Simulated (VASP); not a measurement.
A run of VASP 6.6.1:

File INCAR:

```
SYSTEM = DyN
  ALGO = Normal
  EDIFF = 1E-6
  EDIFFG = -0.02
  ENCUT = 600
  GGA = PE
  IBRION = 2
  ISIF = 3
  ISMEAR = -1
  ISPIN = 2
  LASPH = .True.
  LCHARG = .False.
  LMAXMIX = 6
  LORBIT = 11
  LREAL = .False.
  LWAVE = .False.
  MAGMOM = 5 0
  NELM = 120
  NSW = 60
  PREC = Accurate
  SIGMA = 0.05
```

File KPOINTS:

```
k-points
0
Gamma
  9 9 9
  0 0 0
```

Contents of POSCAR:

```
DyN
1.0
    0.0000000000      2.4525000000      2.4525000000
    2.4525000000      0.0000000000      2.4525000000
    2.4525000000      2.4525000000      0.0000000000
Dy N
1 1
Direct
    0.0000000000      0.0000000000      0.0000000000
    0.5000000000      0.5000000000      0.5000000000
```

Potentials or basis: VASP PAW PBE potentials, release 64 (Dy, N).

The run is started by

```sh
$ cat potpaw_PBE.64/Dy/POTCAR potpaw_PBE.64/N/POTCAR > POTCAR
$ mpirun -np 1 vasp_std > vasp.out
```

Hardware: 1 thread of AMD EPYC 9R45 96-Core Processor (Zen 5) (shared host).

**Question.** How long does it take, and how much memory?

**Answer.** It took 3.4 min on 1 thread of AMD EPYC 9R45 96-Core Processor (Zen 5) (shared host), peak memory 0.19 GiB. Counts: scf iterations 82, k points 35, ion steps 3.
